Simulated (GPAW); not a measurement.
TiSi:

```xyz
2
Lattice="3.7989 0.0000 0.0000 0.0000 1.8067 2.1395 0.0000 -1.8067 2.1395" Properties=species:S:1:pos:R:3 pbc="T T T"
Ti    0.0000    0.0000    0.1919
Si    1.8995    0.0000    2.3819
```

The cell comes from a database or a generator and needn't be the stable form of this composition.

- Program: GPAW 26.7.0
- Task: relaxation of cell and atoms
- Functional: PBEsol
- Potentials or basis: PAW data sets generated in the run's folder for this functional
- Cutoff: 600 eV
- Basis: pw
- k mesh: 6 × 8 × 8
- Occupations: fermi-dirac, width 0.05 eV
- Spin: no spin polarisation

At the start: pressure -4.1 GPa; volume 14.68 Å³/atom.

Q: Where does the relaxation end?

A: Over 11 steps the energy falls by 12.7 meV/atom and the volume is 14.13 Å³/atom (-3.8 %); space group Cmmm (No. 65, to 0.05 Å).

The path:
| step | energy change (eV) | largest force (eV/Å) | pressure (GPa) | volume (Å³) |
| --- | --- | --- | --- | --- |
| 1 | 0.0000 | 0.0329 | -4.09 | 29.37 |
| 2 | -0.0054 | 0.0341 | -3.07 | 29.13 |
| 3 | -0.0136 | 0.0388 | 0.71 | 28.31 |
| 4 | -0.0149 | 0.0399 | 0.86 | 28.26 |
| 5 | -0.0234 | 0.0383 | 1.09 | 28.04 |
| 6 | -0.0246 | 0.0348 | 0.31 | 28.17 |
| 7 | -0.0250 | 0.0318 | -0.02 | 28.23 |
| 8 | -0.0251 | 0.0295 | -0.09 | 28.25 |
| 9 | -0.0254 | 0.0162 | -0.27 | 28.28 |
| 10 | -0.0254 | 0.0053 | -0.23 | 28.28 |
| 11 | -0.0254 | 0.0004 | -0.08 | 28.25 |

Final structure:
```cif
data_structure
_symmetry_space_group_name_H-M 'P 1'
_symmetry_Int_Tables_number 1
_cell_length_a 3.8100
_cell_length_b 2.7314
_cell_length_c 2.7314
_cell_angle_alpha 83.696
_cell_angle_beta 90.000
_cell_angle_gamma 90.000
_cell_volume 28.25
loop_
_atom_site_label
_atom_site_type_symbol
_atom_site_fract_x
_atom_site_fract_y
_atom_site_fract_z
_atom_site_occupancy
Ti1 Ti 0.00000 0.05078 0.05078 1
Si1 Si 0.50000 0.55072 0.55072 1
```

Caveat: the real-space grid changes only in steps as the cell moves.

Cost: the PBEsol cell relaxation behind this (2 atoms in its input) took 3.1 min (wall time) on one thread of Arm Neoverse V2. The host was shared, so the time is rough.
